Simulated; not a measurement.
# LiAlSiH2O5: ¹⁷O NMR of the central transition

Cell: a computed structure from the Materials Project (it need not be an observed phase), taken as it stands.

Space group Pna2_1 (No. 33); a = 10.3792, b = 8.2880, c = 5.0168 Å.

| site | Wyckoff | site symmetry | x | y | z |
| --- | --- | --- | --- | --- | --- |
| Li | 4a | 1 | 0.1797 | 0.3207 | 0.7590 |
| Al | 4a | 1 | 0.3385 | 0.4240 | 0.2541 |
| Si | 4a | 1 | 0.1445 | 0.1287 | 0.2536 |
| H13 | 4a | 1 | 0.9366 | 0.3419 | 0.7435 |
| H17 | 4a | 1 | 0.9942 | 0.4771 | 0.5588 |
| O21 | 4a | 1 | 0.4918 | 0.3443 | 0.2028 |
| O25 | 4a | 1 | 0.2218 | 0.2864 | 0.1361 |
| O29 | 4a | 1 | 0.3055 | 0.4654 | 0.5945 |
| O33 | 4a | 1 | 0.3197 | 0.6075 | 0.0723 |
| O37 | 4a | 1 | 0.0063 | 0.4205 | 0.7317 |

One atom of each set is listed.

Level of theory: DFT, PBE, plane waves and PAW, scalar-relativistic, 420 eV cutoff, Γ-centred 2×3×4 k-points, Fermi–Dirac smearing 0.02 eV.

¹⁷O has I = 5/2 and Q = -25.58 mb (Pyykkö 2018); at 23.5 T its Larmor frequency is ν₀ = 135.7 MHz. Only the quadrupole interaction is simulated: positions count from each site's isotropic chemical shift, and J coupling is left out, as are shift anisotropy and dipolar coupling, which fast spinning averages.

Q: What does the ¹⁷O spectrum (fast magic-angle spinning) show for each site?

A: 

```csv
site,first shell,C_Q (MHz),η,P_Q (MHz),δ_QIS (ppm),breadth (kHz)
O21,"1 Si at 1.62 Å, 1 Al at 1.74 Å, angle 145°; also 1 Li at 3.26 Å",-4.28,0.17,4.30,-6.03,1.84
O25,"1 Si at 1.64 Å, 1 Al at 1.77 Å, 1 Li at 1.96 Å; also 1 Li at 3.17 Å",-4.11,0.54,4.31,-6.04,1.90
O29,"1 Si at 1.65 Å, 1 Al at 1.78 Å, 1 Li at 1.96 Å",-3.66,0.70,3.94,-5.07,1.58
O33,"1 Si at 1.65 Å, 1 Al at 1.78 Å, 1 Li at 2.00 Å; also 1 Li at 3.20 Å",-3.61,0.68,3.88,-4.92,1.54
O37,"2 H at 0.98–0.99 Å, 1 Li at 1.99 Å; also 1 H at 1.85 Å",8.77,0.81,9.67,-30.5,9.38
```

δ_QIS = −(ν_Q²/30ν₀²)[I(I+1) − 3/4](1 + η²/3) × 10⁶ ppm with ν_Q = 3|C_Q|/[2I(2I−1)]; it falls as 1/B₀² in ppm, and the breadth as 1/B₀ in kHz.

At O21 V_zz runs parallel to the line that joins its two neighbours (within 7°).

Hardware: 1 thread of Intel Xeon 6975P-C (Granite Rapids) (x86_64; 48 cores open to the job, memory cap 2.5 GiB, no GPU), a shared host with a load of 0.7 a core. Wall time 65 s, CPU time 65 s, peak memory 0.95 GiB.
